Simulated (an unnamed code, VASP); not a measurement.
# Two plane-wave programs on AlGaN2

Contents of INCAR:

```
SYSTEM = AlGaN2
PREC = Accurate ; ENCUT = 520
EDIFF = 1E-7 ; ISMEAR = 0
SIGMA = 0.1 ; LREAL = .FALSE.
LASPH = .TRUE. ; NELM = 100
ALGO = Normal ; ISIF = 2
LWAVE = .FALSE. ; LCHARG = .FALSE.
GGA = PE ; NBANDS = 21
```

File KPOINTS:

```
regular mesh
0
G
  6 6 4
  0 0 0
```

The input POSCAR:

```
AlGaN2
1.0
    3.1452827500      0.0000000000      0.0000000000
   -1.5726413700      2.7238946000      0.0000000000
    0.0000000000      0.0000000000      5.0968937900
Al Ga N
1 1 2
Direct
    0.0000000000      0.0000000000      0.9992637600
    0.6666666900      0.3333333400      0.4971742000
    0.6666666900      0.3333333400      0.1118036400
    0.0000000000      0.0000000000      0.6281583900
```

Input for the unnamed code:

```yaml
crystal:
  lattice:
    - [3.14528275, 0.0, 0.0]
    - [-1.57264137, 2.7238946, 0.0]
    - [0.0, 0.0, 5.09689379]
  atoms:
    - { symbol: Al, position: [0.0, 0.0, 0.99926376] }
    - { symbol: Ga, position: [0.66666669, 0.33333334, 0.4971742] }
    - { symbol: "N", position: [0.66666669, 0.33333334, 0.11180364] }
    - { symbol: "N", position: [0.0, 0.0, 0.62815839] }
basis:
  ecutwfc: 420
kpoints:
  mp_grid: { grid: [6, 6, 4] }
hamiltonian:
  xc: pbe
scf:
  occupations: { method: gaussian, width: 0.1 }
  lower_state_search: "off"
output:
  forces: true
  stress: true
  eigenvalues: true
```

Alike in both runs: task single point; functional PBE; k mesh 6 × 6 × 4; occupations gaussian, width 0.1 eV; no spin polarisation.

|  | VASP | unnamed code |
| --- | --- | --- |
| version | VASP 6.6.1 | unnamed code |
| potentials or method | VASP PAW PBE potentials, release 64 (Al, Ga_d, N) | scalar-relativistic, plane waves, PAW |
| plane-wave cutoff (eV) | 520 | 420 |
| valence electrons in the cell | 26 | 26 |

|  | VASP | unnamed code | unnamed code less VASP |
| --- | --- | --- | --- |
| gap on the k mesh at the Fermi level (eV) | 2.88 | 2.87 | -0.008 |
| least direct gap on the mesh (eV) | 2.88 | 2.87 | -0.008 |
| pressure (GPa) | 4.9 | 5.0 | +0.11 |
| largest component of the traceless stress (GPa) | 0.08 | 0.02 | -0.059 |
| rms of the force components (eV/Å) | 0.014 | 0.010 | -0.0035 |

Atom by atom the forces differ by 0.006 eV/Å (rms over components). With one functional, cell and mesh, what is left measures potentials, basis and numerics. The unnamed code warned: «structure_snapped_to_symmetry».

Expect the measured gap to be larger: semilocal functionals such as PBE lack the derivative discontinuity.

How long it took:

- unnamed code: 3.5 s of wall time on 1 thread of an Arm Neoverse N1, started by `dft run input.yaml --threads 1 --pin off --max-ram 2048MiB --backend cpu --events-out ev --progress --plain --runs-dir out`.

Each time is that of a single run on a shared host, so it is rough. A time includes anything else that the run computed. The unnamed code was a development build.
